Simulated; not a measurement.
## Te2W: a ladder of calculations

Cell of run 1: a Materials Project structure (computed, not necessarily an observed phase), atoms as given.

```cif
data_Te2W
_symmetry_space_group_name_H-M 'Pmn2_1'
_symmetry_Int_Tables_number 31
_cell_length_a 3.5186
_cell_length_b 6.3023
_cell_length_c 15.0058
_cell_angle_alpha 90.000
_cell_angle_beta 90.000
_cell_angle_gamma 90.000
loop_
_atom_site_label
_atom_site_type_symbol
_atom_site_symmetry_multiplicity
_atom_site_Wyckoff_symbol
_atom_site_fract_x
_atom_site_fract_y
_atom_site_fract_z
Te1 Te 2 a 0.5000 0.7958 0.9102
Te3 Te 2 a 0.5000 0.6973 0.3692
Te5 Te 2 a 0.0000 0.8577 0.6459
Te7 Te 2 a 0.0000 0.6480 0.1048
W9 W 2 a 0.5000 0.9560 0.5147
W11 W 2 a 0.5000 0.3996 0.0003
```

One atom of each set is listed.

All runs are DFT with the program (plane waves and PAW, scalar-relativistic unless spin–orbit coupling is named, Γ-centred meshes, Fermi–Dirac smearing where given) in this cell.

Run 1: PBE, gradients read without the response of the cores, atoms as given; 420 eV, 9×5×3 k-points, smearing 0.05 eV.
Run 2: r2SCAN, gradients read without the response of the cores, atoms as given; 500 eV, 9×5×3 k-points, smearing 0.05 eV.
Run 3: PBEsol, gradients read without the response of the cores, atoms as given; 420 eV, 9×5×3 k-points, smearing 0.05 eV; the PAW files are those made for PBE.

```
run  Te1 V_zz (η)   Te5 V_zz (η)  Te7 V_zz (η)
  1  -23.3 (0.84)  -12.27 (0.84)  -23.4 (0.84)
  2  -24.6 (0.80)   12.18 (0.99)  -24.7 (0.80)
  3             ?              ?             ?
```

V_zz in 10²¹ V/m²; 3 of the 6 sets of like atoms are followed.

**Question.** Estimate the row of run 3.

**Answer.** Te1: -22.8 (0.86); Te5: -12.30 (0.79); Te7: -22.9 (0.85). It lies nearest to run 1, from whose tensors on these sites it differs by 0.53 at most (largest principal value of the difference, on Te1). On some sites the largest principal value moves to another axis from run to run, and the sign of V_zz can flip with it. On Te5 η is near 1, so the change of sign is little more than a relabelling of axes.

Without spin–orbit coupling the gradients at and beside Te and W can be off by some per cent, at some sites by more. In runs 1, 2, 3 there is no gap above 0.1 eV, so the gradients can move by 10 % or more with the k-mesh. In run 1 the atoms aren't at the calculated equilibrium (largest force 0.26 eV/Å).

Run times: 3 timed runs behind this (inputs of 12 atoms) took 42 to 86 s of wall time each, on one thread of AMD EPYC 9R45 (Zen 5). Launch command: `dft run input.yaml --threads 1 --pin off --max-ram 3072MiB --backend cpu --events-out ev --progress --plain --runs-dir out`. The hosts were shared, and the program was a development build.
